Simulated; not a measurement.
## Zone-centre phonons of CuPd at 25 GPa: input and output

These are results of DFT PBEsol, scalar-relativistic, plane waves, PAW, not measurements.

Launched with:
```bash
dft run input.yaml --threads 1 --pin off --max-ram 3072MiB --backend cpu --events-out ev --progress --plain --runs-dir out
```

Input (bare energies are in eV):
```yaml
crystal:
  lattice:
    - [2.8619573601, 0.0, 0.0]
    - [0.0, 2.8619573601, 0.0]
    - [0.0, 0.0, 2.8619573601]
  atoms:
    - { symbol: Cu, position: [0.0, 0.0, 0.0] }
    - { symbol: Pd, position: [0.5, 0.5, 0.5] }
basis:
  ecutwfc: 420
kpoints:
  mp_grid: { grid: [14, 14, 14] }
hamiltonian:
  xc: pbesol
scf:
  occupations: { method: fermi_dirac, width: 0.15 }
output:
  eigenvalues: true
phonons:
  method: dfpt
  eigenvectors: true
```

The end of the output:
```
--- Phonons (Γ-DFPT): 2 representative perturbations + reference, on 288 of 2744 k-points (Σ response iterations 8) ---
  k mesh reduced under 8 symmetry operations, with k and −k counted as one. Each operation leaves every solved perturbation unchanged. A smaller set is not used because it would not reduce the number of displacements ...
  ASR residual: 4.286e-4 → 0.000e0 eV/Å²; symmetrization residual: 1.135e-5 eV/Å²
  ASR residual per site (eV/Å²): 1.62e-4 4.29e-4
  Γ frequencies (cm⁻¹): 0.00 0.00 0.00 276.80 276.80 276.80
  non-analytic LO–TO correction: not included (Born effective charges unavailable; polar crystals: no LO–TO splitting at Γ)
```

The run took 43 s on 1 thread of Arm Neoverse V1, with other jobs on the host, peak memory 0.73 GiB.

In a metal, frequencies and elastic constants depend on the k mesh and the smearing, soft modes and shear constants most. Other phases may be more stable at this pressure.